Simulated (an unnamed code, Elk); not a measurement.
YSb: a sweep of one setting

```yaml
crystal:
  lattice:
    - [0.00000, 3.09500, 3.09500]
    - [3.09500, 0.00000, 3.09500]
    - [3.09500, 3.09500, 0.00000]
  atoms:
    - { symbol: Y, position: [0.50000, 0.50000, 0.50000] }
    - { symbol: Sb, position: [0.00000, 0.00000, 0.00000] }
```

Atom numbers follow the list: Y1, Sb2.

Conventional cell: a = 6.190 Å, b = 6.190 Å, c = 6.190 Å, α = 90.00°, β = 90.00°, γ = 90.00°. Y (atom 1) has 6 Sb at 3.10 Å as nearest neighbours. Sb (atom 2) is surrounded by 6 Y at 3.10 Å.

The cell is COD entry 1537612, as deposited and not checked against the literature; nothing was relaxed. It differs from other determinations.

No spin–orbit coupling, which matters for the heavy atoms here.

Sphere radii of the base run: Y 2.60, Sb 2.60 bohr.

Level of theory: Elk 11.2.3 with local patches, DFT, PBE, all-electron APW+lo, Dirac cores, scalar-relativistic bands.

Numerical set-up: a Γ-centred 8×8×8 k mesh, Fermi–Dirac smearing of 0.0544 eV, R·Kmax = 8 on the mean sphere radius, lmax = 10, no spin polarisation; the unnamed code's LAPW agrees with Elk's plain run of this crystal in finding no gap (where the two part, Elk's levels and gaps are left out). One setting is then changed at a time.

The energy still moves near the base value, so the base itself isn't converged in absolute energy; differences converge sooner.

```csv
rgkmax,free energy less the base's (meV/atom),Y1 1s below the Fermi level (eV),charge in the sphere of Y1 (e),loops,basis size at Γ
8.0 (base),0.0,16855.36,36.743,18,209
5,1711,16855.61,36.643,16,87
6,504,16855.46,36.710,16,93
4.5,2922,16855.81,36.580,16,55
7.5,37.8,16855.36,36.741,17,197
8.5,-18.7,16855.36,36.744,18,287
```

Wall time of the runs with 2 atoms in the input: unnamed code, 24 s. They ran on one thread of various Arm Neoverse processors (where recorded). Some hosts were shared, so the times are rough. The unnamed code was a development build.
